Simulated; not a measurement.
# LaP (Fm-3m): further runs

Aim: see how the results for LaP move with the level of theory and the settings. Levels: PBEsol+D4, RPBE+D3(BJ). Tasks: relaxation of cell and atoms.

All numbers are computed with an electronic-structure code; they aren't measurements. Logs are shortened: lines on timing, memory, paths and dates and some standing lists are left out, and cuts for length are marked.

## 1. Starting point

The structure is cubic, space group Fm-3m (No. 225). Conventional cell: a = 6.025 Å, b = 6.025 Å, c = 6.025 Å, α = 90.00°, β = 90.00°, γ = 90.00°. La (site symmetry m-3m) is surrounded by 6 P at 3.01 Å. P (site symmetry m-3m) has 6 La at 3.01 Å as nearest neighbours.

## 2. Relaxation of cell and atoms, PBEsol+D4

input.yaml reads:

```yaml
crystal:
  lattice:
    - [0.0, 3.0125, 3.0125]
    - [3.0125, 0.0, 3.0125]
    - [3.0125, 3.0125, 0.0]
  atoms:
    - { symbol: La, position: [0.0, 0.0, 0.0] }
    - { symbol: P, position: [0.5, 0.5, 0.5] }
hamiltonian:
  xc: pbesol
  pseudopotentials: { kind: paw }
  dispersion: d4
kpoints:
  mp_grid: { grid: [8, 8, 8] }
scf:
  occupations: { method: fermi_dirac, width: 0.05 }
output:
  forces: true
  stress: true
relax:
  f_tol: 0.01
  max_steps: 40
  cell: { stress_tol: 0.05 }
```

Potentials or basis: built-in PAW.

Started as:

```bash
> dft run input.yaml --threads 2 --pin off --max-ram 5632MiB --backend cpu --events-out ev --progress --plain --runs-dir out
```

Output:

```text
Warning: RAYON_NUM_THREADS=2 ignored (pool sized by the plan → 2); use --threads N
Engine: dft, x86_64-unknown-linux-gnu
Pseudopotentials: kind: paw
Pseudopotential: La, paw, valence charge 11, recommended cutoff 420 eV (normal), La.paw
Pseudopotential: P, paw, valence charge 5, recommended cutoff 420 eV (normal), P.paw
Functional definition: PBEsol
  exchange = pbesol_x
  correlation = pbesol_c
Crystal: 2 atoms, lattice volume = 54.678 Å³
Basis set: ecut = 420 eV, 1067 PW (Γ), exchange–correlation on 60×60×60 points (8 copies of the dense FFT grid, shifted against one another)
Bands: 12, of which v1, the nominal top of the filled ones, is band 8 counted from 1 (7 counted from 0)
Symmetry: 48 space group operations
Space group: Fm-3m (ITA 225), of the structure as read, at distance tolerance 3.8e-5 Å
k-points: 29 of 512
Non-local potential: La, projectors of the file, l = 0: 3, l = 1: 2, l = 2: 2, l = 3: 3
Non-local potential: P, projectors of the file, l = 0: 2, l = 1: 2, l = 2: 2
PAW form: soft (Blöchl's): semilocal exchange-correlation on the pseudo side does not see the compensation charge
PAW frozen core: La, regenerated for the run's functional, and the local potential with it (the file was generated under x = pbe(κ = 0.804, μ = 0.2195149727645171), c = pbe(β = 0.06672455060314922))
PAW frozen core: P, regenerated for the run's functional, and the local potential with it (the file was generated under x = pbe(κ = 0.804, μ = 0.2195149727645171), c = pbe(β = 0.06672455060314922))
PAW one-centre angular grid: La, 590 points (default); XC on 64 Gauss nodes
PAW one-centre angular grid: P, 110 points (default); XC on 64 Gauss nodes
Initial density: superposition of atomic densities (neutral atoms: chi_scale 0, normalization atom), corrected by the library's trained network
Initial wavefunctions: pseudopotential atomic-orbital guess
Functional: x = pbesol(κ = 0.804, μ = 0.12345679012345678), c = pbesol(β = 0.046)
SCF iter   1: F=—  HF=-6904.838794 eV  |F-HF|=—  |Δ(HF+E_count)|=         —  Δρ=3.40e-3  dr2=1.22e-2  ethr=1.77e-3  ⟨swp⟩=5.0  Hψ=1897  notcnv=0
preconditioner: auto → Kerker (q_TF=auto, 2.223 Å⁻¹)  [metal: Δε(μ)=0.123 eV  Ē_g=10.859 eV  σ=0.050 eV  W_gap=0.43  n_scr=14 (ndim 8)  ℏωp=18.8 eV  f_vac=0.000  D(μ)=0.36/eV (n_scr^D=0)]
SCF iter   2: F=—  HF=-6904.835512 eV  |F-HF|=—  |Δ(HF+E_count)|=   3.28e-3  Δρ=1.53e-3  dr2=2.18e-3  ethr=7.62e-5  ⟨swp⟩=2.4  Hψ=819  notcnv=0
SCF iter   3: F=—  HF=-6904.835092 eV  |F-HF|=—  |Δ(HF+E_count)|=   4.20e-4  Δρ=4.04e-4  dr2=1.22e-4  ethr=1.37e-5  ⟨swp⟩=2.0  Hψ=537  notcnv=0
SCF iter   4: F=—  HF=-6904.835084 eV  |F-HF|=—  |Δ(HF+E_count)|=   7.20e-6  Δρ=8.31e-5  dr2=4.00e-6  ethr=7.63e-7  ⟨swp⟩=2.7  Hψ=589  notcnv=0
SCF iter   5: F=—  HF=-6904.835081 eV  |F-HF|=—  |Δ(HF+E_count)|=   3.51e-6  Δρ=2.20e-5  dr2=3.50e-7  ethr=2.50e-8  ⟨swp⟩=2.3  Hψ=575  notcnv=0
SCF iter   6: F=-6904.835081 eV  HF=-6904.835081 eV  |F-HF|=6.95e-9  |Δ(HF+E_count)|=   1.01e-7  Δρ=6.19e-6  dr2=1.77e-8  ethr=6.25e-10  ⟨swp⟩=5.0  Hψ=1277  notcnv=0
SCF 1 converged in 6 iterations: F = -6904.835081 eV  dr2 = 1.77e-8
relax step   1: F+E_penalty+E_count = -6904.83508096 eV  Δ(F+E_penalty+E_count) = +0.000e0 eV  max|allowed force component| = 1.208e-30 eV/Å  Δτ_max = 0.0000 Å  P = -2.907 GPa  Ω = 54.678 Å³  (6 SCF iters, dr2 threshold 1.00e-7 eV, accepted)
Crystal: 2 atoms, lattice volume = 50.367 Å³
Basis set: ecut = 420 eV, 941 PW (Γ), exchange–correlation on 60×60×60 points (8 copies of the dense FFT grid, shifted against one another)
[... 33 lines left out ...]
Initial wavefunctions: pseudopotential atomic-orbital guess (no wavefunctions were taken with the density)
iter 1 solved again at ethr=8.45e-8 eV; its pass at ethr=3.10e-3 eV (dr2=1.35e-5 eV) is discarded
SCF iter   1: F=—  HF=-6904.854945 eV  |F-HF|=—  |Δ(HF+E_count)|=         —  Δρ=1.78e-5  dr2=1.61e-8  ethr=8.45e-8  ⟨swp⟩=3.7  Hψ=3099  notcnv=0
preconditioner: auto → none  [insulator: Δε(μ)=0.160 eV  Ē_g=10.950 eV  σ=0.050 eV  W_gap=0.61  n_scr=14 (ndim 8)  ℏωp=19.2 eV  f_vac=0.000  D(μ)=0.40/eV (n_scr^D=0)  ε∞_Penn≈4.1]
SCF iter   2: F=—  HF=-6904.854940 eV  |F-HF|=—  |Δ(HF+E_count)|=   5.21e-6  Δρ=8.93e-6  dr2=4.07e-9  ethr=1.01e-10  ⟨swp⟩=2.6  Hψ=624  notcnv=0
SCF iter   3: F=—  HF=-6904.854940 eV  |F-HF|=—  |Δ(HF+E_count)|=   2.61e-8  Δρ=5.97e-7  dr2=3.23e-10  ethr=2.54e-11  ⟨swp⟩=2.0  Hψ=471  notcnv=0
SCF iter   4: F=-6904.854940 eV  HF=-6904.854940 eV  |F-HF|=9.09e-12  |Δ(HF+E_count)|=  7.73e-11  Δρ=1.42e-7  dr2=1.01e-11  ethr=1.00e-12  ⟨swp⟩=5.3  Hψ=1833  notcnv=0
SCF 5 converged in 4 iterations: F = -6904.854940 eV  dr2 = 1.01e-11
relax step   5: F+E_penalty+E_count = -6904.85493974 eV  Δ(F+E_penalty+E_count) = +1.089e-4 eV  max|allowed force component| = 4.339e-30 eV/Å  Δτ_max = 0.0000 Å  P = +0.007 GPa  Ω = 52.552 Å³  stress off target by 7.00e-3 GPa  SCF on the basis re-selected at this cell (its energy is not comparable with the rows above)  (4 SCF iters)
basis re-selected at this cell: Δ(F+E_penalty+E_count) = +1.089e-4 eV, ΔP = -0.004 GPa vs the last step (what re-selecting the basis moved, of the pressure what is left beyond the Pulay correction that the steps carried, after the strain that the cell walked since its last selection, with what the two solves' SCF thresholds leave and, on support functions, any second-order correction that the steps lacked; it is no measure of the basis error at this ecutwfc). This SCF's stress stands 7.00e-3 GPa from its target on what of the cell is left free (relax.cell.stress_tol is 5.00e-2 GPa) and its largest allowed force component is 4.34e-30 eV/Å (relax.f_tol is 1.00e-2 eV/Å): within both
SCF converged after 4 iterations
Free energy (F): -6904.854940 eV
Harris-Foulkes:  -6904.854940 eV  (|F-HF|=9.09e-12)
Internal energy: -6904.851565 eV  (E = F + TS)
E sigma→0 (E₀):  -6904.853252 eV
Entropy (-TS):   -0.003375 eV (-1.687 meV/atom)
Fermi energy:    9.312324 eV
--- Per-component energies (eV) ---
  E_band       = -30.817839
  E_kinetic    = 262.765942
  E_local      = -376.913135  (includes V_loc(G=0)·N_el)
  E_nonlocal   = 131.663476
  E_hartree    = 116.783077
  E_xc         = -200.055347
  E_vxc        = -208.800886  (∫ρ·V_xc dr)
  E_paw        = -5883.177791  (= ΣΔE_a)
  E_vpaw       = -73.099442  (= ΣTr[D̂ρ^β])
  E_aug_tail   = 0.000003  (compensation charges beyond the density's cutoff)
  E_ewald      = -955.707383
  E_disp       = -0.426012  (pairwise vdW)
  E_core_change = 0.215606  (= ΣΔE_core)
  E_smearing   = -0.003375  (= −TS)
  E_closure    = 0.000000  (closes the sum)
  Σ components = -6904.854940   (vs F -6904.854940, Δ=0.00e0)
--- Forces (eV/Å), atoms counted from 1 ---
  atom   1  La    -0.00000000     0.00000000    -0.00000000
  atom   2  P      0.00000000    -0.00000000     0.00000000
  max |Σ_I F_I| component: 3.94e-30 eV/Å
--- Stress (GPa, compression-positive) ---
        0.007000      -0.000000      -0.000000
       -0.000000       0.007000      -0.000000
       -0.000000      -0.000000       0.007000
  P = ⅓ Tr σ = 0.0070 GPa (0.070 kbar)
--- Relaxed structure (4 steps of the walk, 3 accepted, 1 SCFs on fresh bases) ---
  F+E_penalty+E_count = -6904.85493974 eV   max|allowed force component| = 4.339e-30 eV/Å   (the final SCF, on the basis selected at the relaxed cell)
  cell:  # Å, volume = 52.5523 Å³
    - [-2.2419636944740594e-33, 2.972947395681457, 2.972947395681457]
    - [2.972947395681457, 3.8215290246716945e-34, 2.972947395681457]
    - [2.972947395681457, 2.972947395681457, -2.547686016447779e-35]
  atoms:
    - { symbol: La, position: [3.884861657734005e-48, -4.3675119489506535e-48, -6.231866995414964e-48] }
    - { symbol: P, position: [0.49999999999999994, 0.49999999999999994, 0.49999999999999994] }
```

Wall time 2 s (2 threads of Intel Xeon 6975P-C (Granite Rapids), shared host); peak memory 0.38 GiB.

Results:

```yaml
Free_energy: -6904.8549 eV
Relaxed_volume: 26.28 Å³/atom
Relaxed_cell: a = 4.204 Å, b = 4.204 Å, c = 4.204 Å, α = 60.00°, β = 60.00°, γ = 60.00°
Space_group_after_relaxing_to_0.05_Å: Fm-3m (No. 225)
Energy_gained_by_relaxing: 9.9 meV/atom
Ionic_steps: 4
Pressure_after_relaxing: 0.0 GPa
```

The path:
| step | energy change (eV) | largest force (eV/Å) | volume (Å³) |
| --- | --- | --- | --- |
| 1 | 0.0000 | 0.0000 | 54.68 |
| 2 | -0.0199 | 0.0000 | 52.69 |
| 3 | -0.0200 | 0.0000 | 52.55 |
| 4 | -0.0199 | 0.0000 | 52.55 |

Final structure:
```yaml
crystal:
  lattice:
    - [0.00000, 2.97295, 2.97295]
    - [2.97295, 0.00000, 2.97295]
    - [2.97295, 2.97295, 0.00000]
  atoms:
    - { symbol: La, position: [0.00000, 0.00000, 0.00000] }
    - { symbol: P, position: [0.50000, 0.50000, 0.50000] }
```

Caveat: the plane-wave basis is chosen anew once the cell has moved, so the energies of steps on either side of that aren't comparable; the PAW data sets come from PBE, with cores solved anew for the run's functional, which leaves a small shift of forces and pressure. The run has no spin-orbit coupling, so splittings on La are missing.

## 3. Relaxation of cell and atoms, RPBE+D3(BJ)

Changes to input.yaml since step 2:

```diff
@@ -9,5 +9,5 @@
 hamiltonian:
-  xc: pbesol
+  xc: rpbe
   pseudopotentials: { kind: paw }
-  dispersion: d4
+  dispersion: d3bj
 kpoints:
```

Potentials or basis: built-in PAW.

Started as:

```bash
> dft run input.yaml --threads 2 --pin off --max-ram 5632MiB --backend cpu --events-out ev --progress --plain --runs-dir out
```

Output:

```text
Warning: RAYON_NUM_THREADS=2 ignored (pool sized by the plan → 2); use --threads N
[... 4 set-up lines as earlier in the session ...]
Functional definition: RPBE
  parameter kappa = 0.804
  parameter beta = 0.06672455060314922
  exchange = rpbe_x(kappa = kappa, mu = beta*pi^2/3)
  correlation = pbe_c(beta = beta)
Crystal: 2 atoms, lattice volume = 54.678 Å³
Basis set: ecut = 420 eV, 1067 PW (Γ), exchange–correlation on 60×60×60 points (8 copies of the dense FFT grid, shifted against one another)
Bands: 12, of which v1, the nominal top of the filled ones, is band 8 counted from 1 (7 counted from 0)
[... 2 set-up lines as earlier in the session ...]
k-points: 29 of 512
[... 9 set-up lines as earlier in the session ...]
Functional: x = rpbe, c = pbe(β = 0.06672455060314922)
SCF iter   1: F=—  HF=-7026.670090 eV  |F-HF|=—  |Δ(HF+E_count)|=         —  Δρ=1.88e-3  dr2=2.53e-3  ethr=1.77e-3  ⟨swp⟩=5.0  Hψ=1894  notcnv=0
preconditioner: auto → Kerker (q_TF=auto, 2.223 Å⁻¹)  [metal: Δε(μ)=0.104 eV  Ē_g=10.971 eV  σ=0.050 eV  W_gap=0.47  n_scr=14 (ndim 8)  ℏωp=18.8 eV  f_vac=0.000  D(μ)=0.20/eV (n_scr^D=0)]
[... 64 lines left out ...]
Free energy (F): -7027.409535 eV
Harris-Foulkes:  -7027.409535 eV  (|F-HF|=3.64e-12)
Internal energy: -7027.406368 eV  (E = F + TS)
E sigma→0 (E₀):  -7027.407952 eV
Entropy (-TS):   -0.003167 eV (-1.584 meV/atom)
Fermi energy:    12.124062 eV
--- Per-component energies (eV) ---
  E_band       = 15.096109
  E_kinetic    = 273.340071
  E_local      = -299.696408  (includes V_loc(G=0)·N_el)
  E_nonlocal   = 129.515250
  E_hartree    = 98.359777
  E_xc         = -205.883337
  E_vxc        = -214.537396  (∫ρ·V_xc dr)
  E_paw        = -5998.622331  (= ΣΔE_a)
  E_vpaw       = -70.244936  (= ΣTr[D̂ρ^β])
  E_aug_tail   = 0.000003  (compensation charges beyond the density's cutoff)
  E_ewald      = -1017.800053
  E_disp       = -6.532622  (pairwise vdW)
  E_core_change = -0.086719  (= ΣΔE_core)
  E_smearing   = -0.003167  (= −TS)
  E_closure    = 0.000000  (closes the sum)
  Σ components = -7027.409535   (vs F -7027.409535, Δ=0.00e0)
--- Forces (eV/Å), atoms counted from 1 ---
  atom   1  La     0.00000000    -0.00000000    -0.00000000
  atom   2  P      0.00000000    -0.00000000    -0.00000000
  max |Σ_I F_I| component: 1.25e-30 eV/Å
--- Stress (GPa, compression-positive) ---
       -0.003103      -0.000000      -0.000000
       -0.000000      -0.003103      -0.000000
       -0.000000      -0.000000      -0.003103
  P = ⅓ Tr σ = -0.0031 GPa (-0.031 kbar)
--- Relaxed structure (5 steps of the walk, 5 accepted, 1 SCFs on fresh bases) ---
  F+E_penalty+E_count = -7027.40953518 eV   max|allowed force component| = 4.930e-31 eV/Å   (the final SCF, on the basis selected at the relaxed cell)
  cell:  # Å, volume = 43.5090 Å³
    - [-5.991042898053019e-34, 2.7915775488457872, 2.7915775488457872]
    - [2.7915775488457872, -3.911096111187435e-33, 2.7915775488457872]
    - [2.7915775488457872, 2.7915775488457872, -5.3501406345403696e-33]
  atoms:
    - { symbol: La, position: [8.990336877327462e-36, -6.326533358120008e-36, -1.1654140396535106e-35] }
    - { symbol: P, position: [0.5, 0.5, 0.5] }
```

It took 2.3 s on 2 threads of Intel Xeon 6975P-C (Granite Rapids), shared host; peak memory 0.38 GiB.

What came out:

```yaml
Free_energy: -7027.4095 eV
Relaxed_volume: 21.75 Å³/atom
Relaxed_cell: a = 3.948 Å, b = 3.948 Å, c = 3.948 Å, α = 60.00°, β = 60.00°, γ = 60.00°
Space_group_after_relaxing_to_0.05_Å: Fm-3m (No. 225)
Energy_gained_by_relaxing: 370.1 meV/atom
Ionic_steps: 6
Pressure_after_relaxing: 0.0 GPa
```

The path:
```
step  energy change (eV)  largest force (eV/Å)  volume (Å³)
   1              0.0000                0.0000        54.68
   2             -0.6444                0.0000        47.07
   3             -0.7216                0.0000        42.02
   4             -0.7408                0.0000        43.63
   5             -0.7409                0.0000        43.51
   6             -0.7402                0.0000        43.51
```

Final structure:
```cif
data_structure
_symmetry_space_group_name_H-M 'P 1'
_symmetry_Int_Tables_number 1
_cell_length_a 3.9479
_cell_length_b 3.9479
_cell_length_c 3.9479
_cell_angle_alpha 60.000
_cell_angle_beta 60.000
_cell_angle_gamma 60.000
_cell_volume 43.51
loop_
_atom_site_label
_atom_site_type_symbol
_atom_site_fract_x
_atom_site_fract_y
_atom_site_fract_z
_atom_site_occupancy
La1 La 0.00000 0.00000 0.00000 1
P1 P 0.50000 0.50000 0.50000 1
```

Caveat: the volume moved by over 15 %; the plane-wave basis is chosen anew once the cell has moved, so the energies of steps on either side of that aren't comparable; the volume moved by -20 % from the deposited cell, more than functionals usually miss; the PAW data sets come from PBE, with cores solved anew for the run's functional, which leaves a small shift of forces and pressure. Spin-orbit coupling is left out, which matters for the levels of La.
